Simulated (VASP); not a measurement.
Write the native input for VASP 6.6.1 that does the following.

```
Task                   : single point
Functional             : PBEsol
Potentials or basis    : VASP PAW PBE potentials, release 64 (Cu, Cl)
Cutoff                 : 520 eV
k mesh                 : 9 × 9 × 12
Occupations            : gaussian, width 0.02 eV
Spin                   : no spin polarisation
Dipole correction      : no
Further INCAR settings : ALGO = Fast; EDIFF = 1e-07; NBANDS = 16; ISYM = 0
```

The structure of CuCl lies in POSCAR:

```
CuCl
1.0
    4.0125456541      0.0000000000      0.0000008769
   -2.0062728271      3.4749664703     -0.0000008769
    2.0062734409     -1.1583225111      2.8396338383
Cu Cl
1 1
Direct
    0.0122875361     -0.0122875361     -0.0368627813
    0.7377124639      0.2622875361      0.7868627813
```

The cell isn't the ideal one: band edges of the strained film's bulk.

These files were run (other wordings do the same):

INCAR

```
SYSTEM = CuCl
PREC = Accurate ; ENCUT = 520
EDIFF = 1E-7 ; ISMEAR = 0
SIGMA = 0.02 ; LREAL = .False.
LASPH = .True. ; NELM = 100
ALGO = Fast ; ISIF = 2
LWAVE = .False. ; LCHARG = .True.
GGA = PS ; LELF = .True.
LVHAR = .True. ; NBANDS = 16
ISYM = 0
```

KPOINTS

```
Automatic mesh
0
Gamma
  9 9 12
  0 0 0
```

Potentials or basis: VASP PAW PBE potentials, release 64 (Cu, Cl).

Run with:

```bash
$ cat potpaw_PBE.64/Cu/POTCAR potpaw_PBE.64/Cl/POTCAR > POTCAR
$ mpirun -np 1 vasp_std > vasp.out
```

Results of the run:

| Property | Result |
| --- | --- |
| Pressure | -3.9 GPa |
| Largest force | 0.008 eV/Å |
| Band gap on the k mesh | 0.33 eV, direct |

Caveat: the PAW data sets were made with another functional, which shifts forces and pressure a little; an odd mesh through Γ misses points on the zone boundary, where band edges often lie.

It took 7.2 min on 1 thread of Intel(R) Xeon(R) Platinum 8488C (Sapphire Rapids), with other jobs on the host, peak memory 0.4 GiB.
